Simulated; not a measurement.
# CrAgSe2 (R3m): exact exchange against the cheap answer

An exercise on one series of results from a longer session: the logs are not shown, and one member is left open.

Method: DFT at several levels, plane waves, PAW.

2 further runs of the same task are left out: 1 that didn't finish, 1 set aside as unsound or not needed. Runs told in other sessions of the task aren't counted.

## The structure to begin with

The structure is trigonal, space group R3m (No. 160). Conventional cell: a = 3.702 Å, b = 3.702 Å, c = 20.998 Å, α = 90.00°, β = 90.00°, γ = 120.00°. Around Cr (site symmetry 3m) lie 6 Se at 2.51 to 2.56 Å. Ag (site symmetry 3m) is surrounded by 4 Se at 2.52 to 2.77 Å. Around Se (site symmetry 3m) lie 3 Cr at 2.51 Å and 1 Ag at 2.52 Å. Around Se (site symmetry 3m) lie 3 Cr at 2.56 Å and 3 Ag at 2.77 Å.

Coordinates:

```cif
data_structure
_symmetry_space_group_name_H-M 'R3m:H'
_symmetry_Int_Tables_number 160
_cell_length_a 3.7023
_cell_length_b 3.7023
_cell_length_c 20.9979
_cell_angle_alpha 90.000
_cell_angle_beta 90.000
_cell_angle_gamma 120.000
_cell_volume 249.26
loop_
_atom_site_label
_atom_site_type_symbol
_atom_site_symmetry_multiplicity
_atom_site_Wyckoff_symbol
_atom_site_fract_x
_atom_site_fract_y
_atom_site_fract_z
_atom_site_occupancy
Cr1 Cr 3 a 0.00000 0.00000 0.00460 1
Ag1 Ag 3 a 0.66667 0.33333 0.18717 1
Se1 Se 3 a 0.66667 0.33333 0.06697 1
Se2 Se 3 a 0.00000 0.00000 0.27093 1
```

An earlier run on this cell at PBE gave 2.17 GPa at 20.771 Å³/atom (8×8×8 mesh), mesh gap 0.44 eV, spin moments in the atoms' spheres Cr 2.79; Se -0.08 μB.

The cell stays fixed from here on.

Levels to run, all on a 4×4×4 mesh: PBE; r²SCAN50; HSE06; PBE0. Hardware: 4 threads of Arm Neoverse V1, shared host.

Set-up of the first run:

input.yaml reads:

```yaml
crystal:
  lattice:
    - [1.851144808, 1.0687589532, 6.9993126982]
    - [-1.851144808, 1.0687589532, 6.9993126982]
    - [0.0, -2.1375179064, 6.9993126982]
  atoms:
    - { symbol: Cr, position: [-0.0045987917, -0.0045987917, -0.0045987917], spin: 3.07 }
    - { symbol: Ag, position: [0.1461645751, 0.1461645751, 0.1461645751] }
    - { symbol: Se, position: [0.2663612479, 0.2663612479, 0.2663612479] }
    - { symbol: Se, position: [0.7290729688, 0.7290729688, 0.7290729688] }
basis:
  ecutwfc: 420
  ecutrho_ratio: 4
kpoints:
  mp_grid: { grid: [4, 4, 4] }
hamiltonian:
  xc: pbe
scf:
  occupations: { method: gaussian, width: 0.05 }
  lower_state_search: "off"
output:
  forces: true
  stress: true
  eigenvalues: true
  populations: true
  write_density: true
  write_potential: true
  elf: true
  volumetric_format: npy
magnetization:
  spin_polarized: true
checkpoint:
  read: start.run
  write: ck
  compress: false
  write_wavefunctions: false
  write_every: 100000
```

It reads its starting density from start.run, saved by an earlier run on this cell.

On the command line:

```console
$ dft run input.yaml --threads 4 --pin off --max-ram 8192MiB --backend cpu --events-out ev --progress --plain --runs-dir out
```

Among the steps run: PBE; r²SCAN50; HSE06; PBE0.

One table of the session follows, with a row left open; its other results are not shown here.

| level | gap on the mesh (eV) | pressure (GPa) | largest spin moment (μB) |
| --- | --- | --- | --- |
| PBE | 0.42 | 2.3 | 2.80 |
| r²SCAN50 | 3.38 | 1.8 | 3.06 |
| HSE06 | ? | ? | ? |
| PBE0 | 1.70 | 2.0 | 2.98 |

**Question.** Estimate the row for HSE06.

**Answer.** gap on the mesh (eV): 1.03; pressure (GPa): 2.0; largest spin moment (μB): 2.98. In the column «gap on the mesh (eV)» it lies between PBE (0.42) and PBE0 (1.70).

Caveats from the session: Gaps are over this coarse mesh alone, and total energies of different levels can't be compared. The program warned that the SCF threshold is loose for the stress of this hybrid run. Warnings in the runs' records: stress exchange threshold loose, stress scf threshold loose, stability check not made.

Wall times with 4 atoms in the input: PBE single point, 3.1 s; PBE fixed-volume relaxation, 60 s; PBE0 single point, 83 s; HSE06 single point, 89 s; r2SCAN50 single point, 2.6 min. They ran on 4 threads of Arm Neoverse V1. This isn't a like-for-like benchmark. The machines were shared, so the times are rough. The program was a development build.
